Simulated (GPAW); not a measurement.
## Au: equation of state with MS2

The system is Au.

```xyz
1
Lattice="0.0000 2.0350 2.0350 2.0350 0.0000 2.0350 2.0350 2.0350 0.0000" Properties=species:S:1:pos:R:3 pbc="T T T"
Au    0.0000    0.0000    0.0000
```

```yaml
Program: GPAW 26.7.0
Task: equation of state
Functional: MS2
Potentials_or_basis: GPAW PAW data sets (gpaw-data 1.2.1)
Cutoff: 600 eV
Basis: pw
k_mesh: 11 × 11 × 11
Occupations: fermi-dirac, width 0.05 eV
Spin: no spin polarisation
```

| Item | Value |
| --- | --- |
| Equilibrium volume | 17.17 Å³/atom (rough: see the caveat) |
| Bulk modulus | 177 GPa (rough) |

Energy against volume, from the lowest point:
| volume (Å³/atom) | energy (meV/atom) |
| --- | --- |
| 15.843 | 68.36 |
| 16.181 | 36.32 |
| 16.518 | 15.10 |
| 16.855 | 3.39 |
| 17.192 | 0.00 |
| 17.529 | 3.89 |
| 17.866 | 14.13 |

It took 5.5 min on 1 thread of Arm Neoverse V1, on a shared host, peak memory 0.85 GiB.

Caveat: with these Cu and Au data sets, volumes or pressures lay over 1.5 % or 2 GPa off other programs in two to four cells of ten; the PAW data sets were made with another functional, which shifts forces and pressure a little. The run has no spin-orbit coupling, so splittings on Au are missing.
